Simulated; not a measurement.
Theory: DFT PBE, scalar-relativistic, plane waves, PAW. Settings: cutoff 420 eV, Γ-centred meshes spaced at most about 0.3 Å⁻¹, and about 0.25 Å⁻¹ or finer for metals (2π included), Gaussian smearing. No spin polarisation.

Temperature and zero-point effects are left out.

**Question.** Order these relaxed structures of YbB₆ by energy, lowest first, with the energy over the lowest of them.
1.

```
Yb B
1.0
     2.85191   -1.51821    0.00000
     2.85191    1.51821    0.00000
    -1.67886    0.00000    6.96978
Yb B
1 6
Direct
  0.00000 0.00000 0.00000
  0.57011 0.57011 0.72347
  0.24436 0.24436 0.70315
  0.75564 0.75564 0.29685
  0.42989 0.42989 0.27653
  0.65754 0.65754 0.51267
  0.34246 0.34246 0.48733
```

2.

```
Yb B
1.0
    -1.63067    3.78987    2.50674
     1.63067   -3.78987    2.50674
     1.63067    3.78987   -2.50674
Yb B
1 6
Cartesian
  0.0000 0.0000 3.5311
  1.6307 1.4273 0.1545
  0.0000 2.3626 2.6613
  0.0000 5.9920 1.0237
  0.0000 1.5878 1.0237
  0.8334 0.0000 1.0739
  2.4280 0.0000 1.0739
```

3.

```
Yb B
1.0
     4.12312    0.00000    0.00000
     0.00000    4.12312    0.00000
     0.00000    0.00000    4.12312
Yb B
1 6
Direct
  0.00000 0.00000 0.00000
  0.20050 0.50000 0.50000
  0.50000 0.20050 0.50000
  0.79950 0.50000 0.50000
  0.50000 0.79950 0.50000
  0.50000 0.50000 0.20050
  0.50000 0.50000 0.79950
```

4.

```
Yb B
1.0
     2.21699    1.27998    4.54391
    -2.21699    1.27998    4.54391
     0.00000   -2.55996    4.54391
Yb B
1 6
Direct
  0.00000 0.00000 0.00000
  0.23563 0.93554 0.37494
  0.93554 0.37494 0.23563
  0.37494 0.23563 0.93554
  0.76437 0.06446 0.62506
  0.06446 0.62506 0.76437
  0.62506 0.76437 0.06446
```

5.

```
Yb B
1.0
    -2.50160    2.50160    2.50160
     2.50160   -2.50160    2.50160
     2.50160    2.50160   -2.50160
Yb B
1 6
Direct
  0.00000 0.00000 0.00000
  0.50000 0.75000 0.25000
  0.50000 0.25000 0.75000
  0.25000 0.50000 0.75000
  0.75000 0.50000 0.25000
  0.75000 0.25000 0.50000
  0.25000 0.75000 0.50000
```

**Answer.** 3 (0 meV/atom), 1 (315 meV/atom), 2 (345 meV/atom), 5 (462 meV/atom), 4 (508 meV/atom). Forms: cell 3 Pm-3m; cell 1 C2/m; cell 2 Imm2; cell 5 Im-3m; cell 4 R-3. Counting B atoms around Yb (those within 1.25 times the shortest such distance or 1.15 times the sum of covalent radii; a plus sign parts nearer from farther groups): cell 3 has Yb 24; cell 1 has Yb 12; cell 2 has Yb 18; cell 5 has Yb 24; cell 4 has Yb 12+6. Cell 3 holds B–B bonds in all directions (shortest 1.65 Å); cell 1 holds B–B nets (shortest 1.70 Å); cell 2 holds B–B bonds in all directions (shortest 1.59 Å); cell 5 holds B–B bonds in all directions (shortest 1.77 Å); cell 4 holds B–B nets (shortest 1.70 Å). Origin: cell 1, cell 2, cell 4 and cell 5, invented; cell 3, reached from a cell as deposited in COD, among other starts.

The 4f shell of Yb is treated without a Hubbard U. Cells relaxed within their symmetry can be saddle points. Some types were kept out of the candidates beforehand, so the set may lack a known form.
